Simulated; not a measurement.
**ZnS: a single-point run**

Aim: the field gradients at the nuclei of ZnS, from a sound single-point run.

Computed with an electronic-structure code (DFT, PBE, plane-wave PAW, default files, scalar-relativistic, frozen cores, unless a step's input says otherwise).

### 1 The structure to begin with

It takes space group P3m1 (No. 156, trigonal). The conventional cell has a = 3.806 Å, b = 3.806 Å, c = 24.911 Å, α = 90.00°, β = 90.00°, γ = 120.00°. Zn (site symmetry 3m) has 4 S at 2.33 Å as nearest neighbours. Zn (site symmetry 3m) has 4 S at 2.33 to 2.34 Å as nearest neighbours. Only part of the 16 independent sites is listed.

Coordinates:

```cif
data_structure
_symmetry_space_group_name_H-M 'P3m1'
_symmetry_Int_Tables_number 156
_cell_length_a 3.8063
_cell_length_b 3.8063
_cell_length_c 24.9110
_cell_angle_alpha 90.000
_cell_angle_beta 90.000
_cell_angle_gamma 120.000
_cell_volume 312.56
loop_
_atom_site_label
_atom_site_type_symbol
_atom_site_symmetry_multiplicity
_atom_site_Wyckoff_symbol
_atom_site_fract_x
_atom_site_fract_y
_atom_site_fract_z
_atom_site_occupancy
Zn1 Zn 1 b 0.33333 0.66667 0.12484 1
Zn2 Zn 1 a 0.00000 0.00000 0.00025 1
Zn3 Zn 1 c 0.66667 0.33333 0.62481 1
Zn4 Zn 1 c 0.66667 0.33333 0.87526 1
Zn5 Zn 1 a 0.00000 0.00000 0.75001 1
Zn6 Zn 1 b 0.33333 0.66667 0.37527 1
Zn7 Zn 1 a 0.00000 0.00000 0.49996 1
Zn8 Zn 1 c 0.66667 0.33333 0.24997 1
S1 S 1 c 0.66667 0.33333 0.34389 1
S2 S 1 c 0.66667 0.33333 0.96905 1
S3 S 1 b 0.33333 0.66667 0.21849 1
S4 S 1 a 0.00000 0.00000 0.59354 1
S5 S 1 a 0.00000 0.00000 0.09379 1
S6 S 1 a 0.00000 0.00000 0.84380 1
S7 S 1 b 0.33333 0.66667 0.46888 1
S8 S 1 c 0.66667 0.33333 0.71859 1
```

### 2 The run

Contents of input.yaml:

```yaml
crystal:
  lattice:
    - [3.806330618, 0.0, 0.0]
    - [-1.903165309, 3.2963790104, 0.0]
    - [0.0, 0.0, 24.91097672]
  atoms:
    - { symbol: Zn, position: [0.3333333333, 0.6666666667, 0.1248427] }
    - { symbol: Zn, position: [0.0, 0.0, 0.0002512] }
    - { symbol: Zn, position: [0.6666666667, 0.3333333333, 0.62480889] }
    - { symbol: Zn, position: [0.6666666667, 0.3333333333, 0.8752558] }
    - { symbol: Zn, position: [0.0, 0.0, 0.75001024] }
    - { symbol: Zn, position: [0.3333333333, 0.6666666667, 0.37527448] }
    - { symbol: Zn, position: [0.0, 0.0, 0.49995907] }
    - { symbol: Zn, position: [0.6666666667, 0.3333333333, 0.2499696] }
    - { symbol: S, position: [0.6666666667, 0.3333333333, 0.34388891] }
    - { symbol: S, position: [0.6666666667, 0.3333333333, 0.9690531] }
    - { symbol: S, position: [0.3333333333, 0.6666666667, 0.21848797] }
    - { symbol: S, position: [0.0, 0.0, 0.59353552] }
    - { symbol: S, position: [0.0, 0.0, 0.09379009] }
    - { symbol: S, position: [0.0, 0.0, 0.84379911] }
    - { symbol: S, position: [0.3333333333, 0.6666666667, 0.46887757] }
    - { symbol: S, position: [0.6666666667, 0.3333333333, 0.71859274] }
kpoints:
  mp_grid: { grid: [8, 8, 2] }
scf:
  occupations: { method: fixed }
  max_iter: 80
hamiltonian:
  xc: pbe
  pseudopotentials: { kind: paw, frozen_core: stored }
output:
  forces: true
  stress: true
  populations: true
  efg: { quadrupole_moments_barn: { Zn: 0.122, S: -0.0694 } }
```

Launch:

```sh
$ dft run input.yaml --threads 1 --pin off --max-ram 3072MiB --backend cpu --events-out ev --progress --plain --runs-dir out
```

**Question.** How will this run end, and is anything wrong with its input?

The run converged and reported no error. That alone doesn't make the input a sound one.

Fixed occupations are right only where a gap separates filled from empty bands at every k-point. This system has one (2.19 eV on the mesh), so they are sound here.

The occupations need no remedy; a run with other occupations serves as a check.

Of two timed runs behind this (inputs of 16 atoms), the shorter took 37 s of wall time and the longer 38 s, on one thread of Intel Xeon 6975P-C (Granite Rapids). The hosts were shared with other jobs. The program was a development build.
